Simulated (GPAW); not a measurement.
## SrAl2H2 in GPAW: convergence with plane-wave cutoff (eV)

SrAl2H2:

```
Sr Al H
1.0
     4.52530    0.00000    0.00000
    -2.26265    3.91902    0.00000
     0.00000    0.00000    4.72140
Sr Al H
1 2 2
Direct
  0.00000 0.00000 0.00000
  0.66667 0.33333 0.54110
  0.33333 0.66667 0.45890
  0.66667 0.33333 0.90240
  0.33333 0.66667 0.09760
```

- Program: GPAW 26.7.0
- Task: convergence study
- Functional: r2SCAN
- Potentials or basis: GPAW PAW data sets (gpaw-data 1.2.1)
- Cutoff: 200 eV
- Basis: pw
- k mesh: 5 × 5 × 4
- Occupations: fermi-dirac, width 0.05 eV
- Spin: no spin polarisation

These are the settings of the first run; the series varies plane-wave cutoff (eV), with any setting tied to it.

Hardware: 1 thread of Arm Neoverse V1 (shared host).

Question: The values tried are 200, 250, 300, 350, 400, 500, 600, 800, 1000, loosest first. From which on does the largest force stay within 0.005 eV/Å of the tightest run that finished?

Answer: From 500 on.

| plane-wave cutoff (eV) | energy less the tightest run, at zero smearing (meV/atom) | pressure (GPa) | largest force (eV/Å) | SCF cycles | CPU time (s) | peak memory (GiB) |
| --- | --- | --- | --- | --- | --- | --- |
| 200 | 140.11 | -1.32 | 0.082 | 11 | 12 | 0.2 |
| 250 | 74.39 | -1.15 | 0.034 | 11 | 23 | 0.21 |
| 300 | 39.43 | -0.55 | 0.013 | 10 | 18 | 0.22 |
| 350 | 23.88 | -0.26 | 0.030 | 11 | 25 | 0.22 |
| 400 | 14.88 | -0.13 | 0.038 | 11 | 38 | 0.23 |
| 500 | 5.30 | 0.04 | 0.045 | 11 | 43 | 0.24 |
| 600 | 1.68 | 0.14 | 0.047 | 11 | 65 | 0.26 |
| 800 | 0.16 | 0.20 | 0.047 | 11 | 83 | 0.3 |
| 1000 | 0.00 | 0.21 | 0.047 | 11 | 140 | 0.34 |

Against the tightest run, the energy stays within 1 meV/atom from 800 on; the pressure stays within 0.1 GPa from 600 on. The tightest run that finished is the yardstick and may itself not be fully converged.

Caveat, for the tightest run too: the PAW data sets were made with another functional, which shifts forces and pressure a little.
